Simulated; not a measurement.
**NbTe$_{2}$: vibrational free energy, entropy and heat capacity**

All numbers below come from DFT PBE, scalar-relativistic, plane waves, PAW. Settings: 420 eV plane-wave cutoff, Γ-centred 12×12×8 mesh, Fermi-Dirac smearing of 0.15 eV. No spin polarisation. Phonons by linear response, acoustic sum rule imposed.

Relaxed structure:
```cif
data_structure
_symmetry_space_group_name_H-M 'P-3m1'
_symmetry_Int_Tables_number 164
_cell_length_a 3.6788
_cell_length_b 3.6788
_cell_length_c 7.3869
_cell_angle_alpha 90.000
_cell_angle_beta 90.000
_cell_angle_gamma 120.000
_cell_volume 86.58
loop_
_atom_site_label
_atom_site_type_symbol
_atom_site_symmetry_multiplicity
_atom_site_Wyckoff_symbol
_atom_site_fract_x
_atom_site_fract_y
_atom_site_fract_z
_atom_site_occupancy
Nb1 Nb 1 a 0.00000 0.00000 0.00000 1
Te1 Te 2 d 0.66667 0.33333 0.74969 1
```

It was relaxed at this level from a Materials Project cell. In a metal, frequencies and elastic constants depend on the k mesh and the smearing, soft modes and shear constants most. Some empty bands missed the eigensolver's threshold. Spin–orbit coupling is left out, which matters for heavy elements. The q mesh is coarse, so values between its points are rough. No dispersion correction is applied, so modes and constants that involve weak contacts between layers, chains or molecules come out too soft.

Force constants from linear response on a 2×2×1 q mesh, interpolated to a fine mesh.

Task: Give the zero-point energy per atom.

Result: 22.9 meV.

Task: How large are the vibrational entropy and heat capacity at 300 K?

Result: S = 4.88 k_B and C_V = 2.90 k_B per atom, 97 % of the Dulong–Petit value.

Task: Tabulate them against temperature.

Result:
```
T (K)  F_vib (meV/atom)  S (k_B/atom)  C_V (k_B/atom)
  100              16.3          1.94            2.30
  200              -8.7          3.73            2.79
  300             -46.1          4.88            2.90
  400             -92.0          5.72            2.94
  500            -144.3          6.38            2.96
  600            -201.7          6.93            2.97
  700            -263.4          7.38            2.98
  800            -328.8          7.78            2.99
  900            -397.4          8.13            2.99
 1000            -468.9          8.45            2.99
```

Timing: the PBE phonon run behind this took 4.8 min of wall time on one thread of AMD EPYC 9R45 (Zen 5), with a peak memory of 1.8 GiB. Command: `dft run input.yaml --threads 1 --pin off --max-ram 2560MiB --backend cpu --events-out ev --progress --plain --runs-dir out`. The host was shared, so the time is rough. The program was a development build.
